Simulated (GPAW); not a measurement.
BaTaO3:

```xyz
5
Lattice="4.1308 0.0000 0.0000 0.0000 4.1308 0.0000 0.0000 0.0000 4.1308" Properties=species:S:1:pos:R:3 pbc="T T T"
Ta    2.0654    2.0654    2.0654
Ba    0.0000    0.0000    0.0000
O     2.0654    2.0654    0.0000
O     2.0654    0.0000    2.0654
O     0.0000    2.0654    2.0654
```

The cell comes from a database or a generator and needn't be the stable form of this composition.

Base run:

| Item | Value |
| --- | --- |
| Program | GPAW 26.7.0 |
| Functional | PBEsol |
| Potentials or basis | PAW data sets generated in the run's folder for this functional |
| Cutoff | 800 eV |
| Basis | pw |
| k mesh | 7 × 7 × 7 |
| Occupations | fermi-dirac, width 0.05 eV |
| Spin | no spin polarisation |
| Hubbard terms | Ta d U = 2 eV |

Its results: pressure -5.5 GPa.

Problem. The run is repeated on the same cell with these changes: hubbard terms from Ta d U = 2 eV to none. What comes out?

Solution. Pressure -7.0 GPa.

Caveats: an odd number of electrons without spin polarisation forces a metal; a magnetic or distorted state may lie lower; U without spin polarisation on a metal has little footing (some runs).

Not every run made on this cell is shown here.

Wall-clock times with 5 atoms in the input: PBEsol band structure, 3.2 min; PBEsol+U band structure, 4 min. They ran on one thread of Intel Xeon Platinum 8488C (Sapphire Rapids). This isn't a like-for-like benchmark. The hosts were shared with other jobs.
